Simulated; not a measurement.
H4NF: field gradients at two levels of theory

Cell: a computed structure from the Materials Project (it need not be an observed phase).

Space group R3c:H (No. 161); a = 8.4289, c = 16.0630 Å, γ = 120.00°.

| site | Wyckoff | site symmetry | x | y | z |
| --- | --- | --- | --- | --- | --- |
| H1 | 6a | 3. | 0.0000 | 0.0000 | 0.8061 |
| H3 | 18b | 1 | 0.1282 | 0.0355 | 0.7176 |
| H9 | 18b | 1 | 0.8919 | 0.2013 | 0.3488 |
| H15 | 18b | 1 | 0.7135 | 0.9892 | 0.3290 |
| H21 | 18b | 1 | 0.7041 | 0.1852 | 0.3062 |
| H27 | 18b | 1 | 0.6917 | 0.1063 | 0.4062 |
| N33 | 6a | 3. | 0.0000 | 0.0000 | 0.7418 |
| N35 | 18b | 1 | 0.7501 | 0.1213 | 0.3474 |
| F41 | 6a | 3. | 0.0000 | 0.0000 | 0.9183 |
| F43 | 18b | 1 | 0.3084 | 0.0924 | 0.6597 |

One atom of each set is listed; the run and its k-mesh use a cell of 48 atoms with edges of 7.24, 7.24, 7.24 Å.

First run. Level of theory: DFT, PBE, plane waves and PAW, scalar-relativistic, 420 eV cutoff, Γ-centred 3×3×3 k-points, Fermi–Dirac smearing 0.02 eV.

| site | V_zz (10²¹ V/m²) | η |
| --- | --- | --- |
| H1 | 2.75 | 0.00 |
| H3 | 2.47 | 0.02 |
| H9 | 2.61 | 0.02 |
| H15 | 2.60 | 0.03 |
| H21 | 2.48 | 0.01 |
| H27 | 2.44 | 0.01 |
| N33 | 0.75 | 0.00 |
| N35 | 0.32 | 0.70 |
| F41 | 0.84 | 0.00 |
| F43 | 0.73 | 0.59 |

Second run. The same atoms and settings, except that the functional is r2SCAN and the cutoff is 500 eV.

**Question.** What does the second run give?

**Answer.** 

```tsv
site	V_zz	η	change of V_zz
H1	2.67	0.00	-0.08
H3	2.38	0.02	-0.09
H9	2.53	0.02	-0.08
H15	2.52	0.03	-0.08
H21	2.40	0.01	-0.08
H27	2.36	0.01	-0.08
N33	0.75	0.00	0.00
N35	0.32	0.70	0.00
F41	0.72	0.00	-0.12
F43	0.63	0.45	-0.10
```

The largest change of V_zz is on F41, from 0.84 to 0.72. In per cent, |V_zz| changes by -3 on H, 0 on N, -15 to -14 on F (all sites that start above 0.5).

The lattice is static: at room temperature ammonium may turn and average the couplings of its hydrogen.
For the first run: The largest force is 0.3 eV/Å, so the atoms aren't at the calculated equilibrium and relaxing them would move these values.

Time and hardware: of two timed runs behind this (inputs of 48 atoms), the shorter took 33 s of wall time and the longer 73 s, on one thread of Arm Neoverse V2. Launch command: `dft run input.yaml --threads 1 --pin off --max-ram 2560MiB --backend cpu --events-out ev --progress --plain --runs-dir out`. The hosts were shared, and the program was a development build.
